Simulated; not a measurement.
# Ga2Pt: competing structures

Method: DFT PBE, scalar-relativistic, plane waves, PAW. All cells share a 420 eV cutoff and Γ-centred k meshes spaced at most 0.3 Å⁻¹ (0.19 for metals, 2π included).

Temperature and zero-point effects are left out. Larger cells and other orderings weren't all tried, so the list isn't exhaustive. The k mesh leaves about 4 meV/atom of noise in metals. Spin–orbit coupling is left out. No run is spin-polarised.

```
#            started from         space group  atoms  V (Å³/atom)  ΔE (meV/atom)  gap on mesh (eV)
1           database cell     Fm-3m (No. 225)      3         18.1              0              0.00
2             rutile type  P4_2/mnm (No. 136)      6         21.4            141              0.00
3       MoSi2 (C11b) type    I4/mmm (No. 139)      3         15.9            155              0.00
4  cubic Laves (C15) type     Fd-3m (No. 227)      6         16.4            711              0.00
```

The lowest structure: Space group Fm-3m (No. 225), cubic, a = 6.009 Å. Ga is coordinated by 4 Pt at 2.60 Å and 6 Ga at 3.00 Å; Pt is coordinated by 8 Ga at 2.60 Å. Its energy against the elements is -0.57 eV/atom. The zero of energy is the lowest elemental structures computed at the same level; no fitted shifts are applied.

```
Ga Pt
1.0
     0.00000    3.00433    3.00433
     3.00433    0.00000    3.00433
     3.00433    3.00433    0.00000
Ga Pt
2 1
Direct
  0.25000 0.25000 0.25000
  0.75000 0.75000 0.75000
  0.00000 0.00000 0.00000
```

The second: Space group P4_2/mnm (No. 136), tetragonal, a = 6.153 Å, c = 3.385 Å. Ga is coordinated by 3 Pt at 2.48–2.52 Å; around Pt lie 6 Ga at 2.48–2.52 Å.

Q: Which structure would take over first under pressure, if all were incompressible?

A: Number 3, I4/mmm (No. 139), has the least ΔE/ΔV: 155 meV/atom over 18.08 − 15.90 Å³/atom, about 11 GPa. This crude estimate ignores compression.

Time and hardware: 12 of the runs behind this took 4.2 s to 4.2 min of wall time each (median 28 s), on 1 to 4 threads of various Arm Neoverse and Intel Xeon processors (where recorded). Some hosts were shared, and the program was a development build.
